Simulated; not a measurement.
**One structure, 4 elements: MgO, MgS, MgSe, MgTe**

Plane-wave DFT with scalar-relativistic PAW potentials, cutoff 420 eV, Γ-centred meshes chosen by cell and gap, Gaussian smearing with energies taken to zero width. Every cell was relaxed (cell and atoms) in a run of its own, within the symmetry of its start. Functional: PBEsol.

All members share space group Fm-3m and the same sites; only the element on one set of sites changes (O, S, Se, Te). Members needn't be the stable form of their composition. Energies over the elements, where given, are against the elements' standard states in the same functional (H₂, N₂, O₂ and halogens uncorrected, Hg as a solid). The first member:

Space group Fm-3m (No. 225). a = 4.214 Å, b = 4.214 Å, c = 4.214 Å, α = 90.00°, β = 90.00°, γ = 90.00°
```
atom site symmetry x y z
  Mg    4a m-3m  0.0000  0.0000  0.0000
   O    4b m-3m  0.5000  0.0000  0.0000
```

| compound | V (Å³/atom) | a (Å) | gap on mesh (eV) | energy over elements (eV/atom) |
| --- | --- | --- | --- | --- |
| MgO | 9.35 | 4.214 | 4.62 | -2.769 |
| MgS | 17.39 | 5.182 | 2.73 | -1.488 |
| MgTe | 25.75 | 5.906 | 0.45 | -0.830 |

Predict the member with Se.

V (Å³/atom) 20.24, a (Å) 5.451, gap on mesh (eV) 1.77, energy over elements (eV/atom) -1.264. Interpolating linearly in period between S and Te would give 21.57 Å³/atom (6.6 % too large) and a gap of 1.59 eV, with -1.159 eV/atom over the elements. Over the whole series the volume grows at each step down the group; the gap narrows; binding against the elements weakens. The p levels of the anion rise down the group and lift the valence band, the usual cause of such narrowing. Less electronegative, larger anions gain less from charge transfer and lattice energy, in line with the weaker binding.

Spin-orbit coupling is left out, which matters for the bands of heavy elements.

Time and hardware: 9 timed runs behind this (inputs of 2 to 32 atoms) took 0.89 to 8.3 s of wall time each (median 4.7 s), on 1 to 8 threads of various AMD EPYC and Arm Neoverse processors (where recorded). Launch command of the longest: `dft run input.yaml --threads 4 --pin off --max-ram 8192MiB --backend cpu --events-out ev --progress --plain --runs-dir out`. Some hosts were shared, and the program was a development build.
